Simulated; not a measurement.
**Bi2Te3 (Tellurobismuthite): the effect of target pressure**

Bi2Te3 (Tellurobismuthite):

```
CELL_PARAMETERS angstrom
2.19300 1.26613 10.16567
-2.19300 1.26613 10.16567
0.00000 -2.53226 10.16567
ATOMIC_POSITIONS crystal
Bi 0.60000 0.60000 0.60000
Bi 0.40000 0.40000 0.40000
Te 0.79050 0.79050 0.79050
Te 0.20950 0.20950 0.20950
Te 0.00000 0.00000 0.00000
```

Alike in all runs:

| Property | Result |
| --- | --- |
| Program | unnamed code |
| Task | relaxation of cell and atoms |
| Functional | PBE |
| Potentials or basis | built-in PAW |
| Cutoff | 420 eV (not typed: the program's choice for these potentials) |
| k mesh | 7 × 7 × 7 |
| Occupations | fermi-dirac, width 0.05 eV |
| Spin | no spin polarisation |

Each run relaxes the cell or the atoms first.

Q: One run gave: relaxed volume 31.86 Å³/atom; gap on the mesh 0.24 eV. Which target pressure did it use?
A. 0 GPa
B. 2 GPa
C. 10 GPa
D. 30 GPa
E. 5 GPa

A: E.

```tsv
target pressure	relaxed volume (Å³/atom)	gap on the mesh (eV)
0 GPa	36.50	0.50
2 GPa	33.86	0.27
5 GPa	31.86	0.24
10 GPa	29.66	0.24
20 GPa	26.02	none
30 GPa	22.44	none
```

Caveats: the plane-wave basis is chosen anew once the cell has moved, so the energies of steps on either side of that aren't comparable; odd divisions of the mesh miss points on the zone boundary, where band edges often lie, so the gap on the mesh can be too wide (some runs); spin-orbit coupling is left out, which as a rule narrows the gap of such compounds by several tenths of an eV (some runs); the volume moved by over 15 % (some runs); spin-orbit coupling is left out, which moves the levels of the heavy elements (some runs).

A k mesh can miss the band edges.

A gap of «none» marks a metal or a gap under the smearing width.

Timing: 6 timed runs behind this (PBE cell relaxation; inputs of 5 atoms) needed 43 s to 3.8 min of wall time each (median 89 s), on 2 threads of Intel Xeon Platinum 8259CL (Skylake/Cascade Lake). Launch command: `dft run input.yaml --threads 2 --pin off --max-ram 5632MiB --backend cpu --events-out ev --progress --plain --runs-dir out`. The hosts were shared, and the program was a development build.
